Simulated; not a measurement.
Crystal: ZrS3.

```
CELL_PARAMETERS angstrom
5.17848 0.00000 0.00000
0.00000 3.65162 0.00000
-1.18822 0.00000 9.12082
ATOMIC_POSITIONS crystal
Zr 0.71524 0.25000 0.34821
Zr 0.28476 0.75000 0.65179
S 0.47662 0.75000 0.17619
S 0.52338 0.25000 0.82381
S 0.76214 0.75000 0.55279
S 0.23786 0.25000 0.44721
S 0.12574 0.25000 0.82409
S 0.87426 0.75000 0.17591
```

The cell comes from a database or a generator and needn't be the stable form of this composition.

Base run:

```yaml
Program: an electronic-structure code
Functional: LDA
Potentials_or_basis: all-electron LAPW, scalar-relativistic
Cutoff: 261 eV
Density_cutoff: 1045 eV
Basis_error_allowed: 0.002 eV/atom
k_mesh: 5 × 7 × 3
Occupations: fermi-dirac, width 0.05 eV
Spin: no spin polarisation
```

Its results: band gap on the k mesh 1.01 eV, indirect (least direct gap 1.07 eV); pressure -4.4 GPa; largest force 0.302 eV/Å.

Q: The run is repeated on the same cell with these changes: functional from LDA to PBEsol. What comes out?

A: Band gap on the k mesh 1.06 eV, indirect (least direct gap 1.11 eV); pressure -2.4 GPa; largest force 0.306 eV/Å.

PBEsol binds less tightly than LDA, so the same cell stands under more pressure.

Caveats: this functional lacks dispersion, which binds the layers, so the pressure and a relaxed spacing across them are unreliable (some runs).

Not every run made on this cell is shown here.

Wall times with 8 atoms in the input: LDA band structure, 53 s; PBEsol band structure, 56 s. They ran on 4 threads of Arm Neoverse V2. Launch command: `dft run input.yaml --threads 4 --pin off --max-ram 12288MiB --backend cpu --events-out ev --progress --plain --runs-dir out`. The times give a sense of scale, and aren't a controlled comparison. The hosts were shared with other jobs. The program was a development build.
